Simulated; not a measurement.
Li2S:

```
S Li
1.0
     0.00000    2.84450    2.84450
     2.84450    0.00000    2.84450
     2.84450    2.84450    0.00000
S Li
1 2
Direct
  0.00000 0.00000 0.00000
  0.75000 0.75000 0.75000
  0.25000 0.25000 0.25000
```

* Program: an electronic-structure code
* Task: single point
* Functional: PBEsol
* Potentials or basis: all-electron LAPW, scalar-relativistic
* Cutoff: 167 eV (chosen from the basis error)
* Basis error allowed: 0.001 eV/atom
* k mesh: 8 × 8 × 8
* Occupations: fermi-dirac, width 0.05 eV
* Spin: no spin polarisation

On this cell: pressure -0.8 GPa; largest force zero by symmetry; band gap on the k mesh 3.22 eV, indirect (least direct gap 4.12 eV).

The same run follows on a disturbed copy (atoms moved at random, drawn with an rms of 0.05 Å):

```
S Li
1.0
     0.00000    2.84450    2.84450
     2.84450    0.00000    2.84450
     2.84450    2.84450    0.00000
S Li
1 2
Direct
  0.00031 0.99598 0.01572
  0.73735 0.74867 0.74925
  0.24848 0.25826 0.24479
```

Q: What changes?

A: The energy moves by +5.0 meV/atom; pressure -0.6 GPa; largest force 0.282 eV/Å; band gap on the k mesh 3.17 eV, indirect (least direct gap 4.07 eV).

Forces on the atoms (eV/Å):
```
S   -0.093 -0.266  0.012
Li   0.072  0.166  0.086
Li   0.022  0.100 -0.097
```

Stress tensor (GPa, compression positive):
```
-0.60 -0.13 -0.08
-0.13 -0.68 -0.06
-0.08 -0.06 -0.55
```

A k mesh can miss the band edges.

Cost: of two timed runs behind this (PBEsol single point; inputs of 3 atoms), the shorter needed 0.8 s of wall time and the longer 6.6 s, on 2 threads of AMD EPYC 9R45 (Zen 5). Launch command: `dft run input.yaml --threads 2 --pin off --max-ram 8192MiB --backend cpu --events-out ev --progress --plain --runs-dir out`. The hosts were shared, so the times are rough. The program was a development build.
